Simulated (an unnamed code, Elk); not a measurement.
## unnamed-code LAPW against Elk on HfOs

```
Hf Os
1.0
     3.23900    0.00000    0.00000
     0.00000    3.23900    0.00000
     0.00000    0.00000    3.23900
Hf Os
1 1
Direct
  0.00000 0.00000 0.00000
  0.50000 0.50000 0.50000
```

Atoms are numbered in the order listed.

The conventional cell has a = 3.239 Å, b = 3.239 Å, c = 3.239 Å, α = 90.00°, β = 90.00°, γ = 90.00°. Hf (atom 1) is surrounded by 8 Os at 2.81 Å. Around Os (atom 2) lie 8 Hf at 2.81 Å.

The cell is COD entry 1523505, as deposited and not checked against the literature; nothing was relaxed.

No spin–orbit coupling, which matters for the heavy atoms here.

Levels of theory: DFT, PBE, all-electron LAPW, scalar-relativistic (unnamed code); DFT, PBE, all-electron APW+lo, Dirac cores, scalar-relativistic bands (Elk 11.2.3 with local patches).

For LAPW: a Γ-centred 10×10×10 k mesh, Fermi–Dirac smearing of 0.05 eV, basis error target 1 meV/atom, no spin polarisation. Elk uses a Γ-centred 10×10×10 k mesh, Fermi–Dirac smearing of 0.0272 eV, R·Kmax = 8 on the mean sphere radius, lmax = 10.

Levels are in eV from the Fermi level of each run, named by the unnamed code's filling and matched by band index.

```csv
quantity,unnamed code,Elk,difference
"third level below zero at X (0.000, 0.500, 0.000)",-1.807,-1.799,+0.008
"highest filled level at X (0.000, 0.500, 0.000)",-0.701,-0.686,+0.015
"lowest empty level at X (0.000, 0.500, 0.000)",1.034,1.041,+0.007
"third empty level at X (0.000, 0.500, 0.000)",1.304,1.319,+0.015
"third level below zero at Γ (0.000, 0.000, 0.000)",-1.640,-1.640,0.000
"lowest empty level at Γ (0.000, 0.000, 0.000)",2.472,2.483,+0.011
"third empty level at Γ (0.000, 0.000, 0.000)",6.018,6.097,+0.079
"third level below zero at M (0.500, 0.500, 0.000)",-5.642,-5.648,-0.006
"highest filled level at M (0.500, 0.500, 0.000)",-3.415,-3.412,+0.003
"lowest empty level at M (0.500, 0.500, 0.000)",0.487,0.496,+0.009
"third empty level at M (0.500, 0.500, 0.000)",0.795,0.795,0.000
```

(1) How closely do the listed levels (all under 8 eV) agree, and where least?

## Answers

(1) On average within 14 meV; the largest difference is 79 meV, for the third empty level at Γ (0.000, 0.000, 0.000). Mesh, smearing or basis can differ between the runs, so the differences give a measure of numerical error and don't rank the programs.

Wall time with 2 atoms in the input: unnamed code, 36 s, on one thread (processor not recorded). Time covers all that its run computed. The unnamed code was a development build.
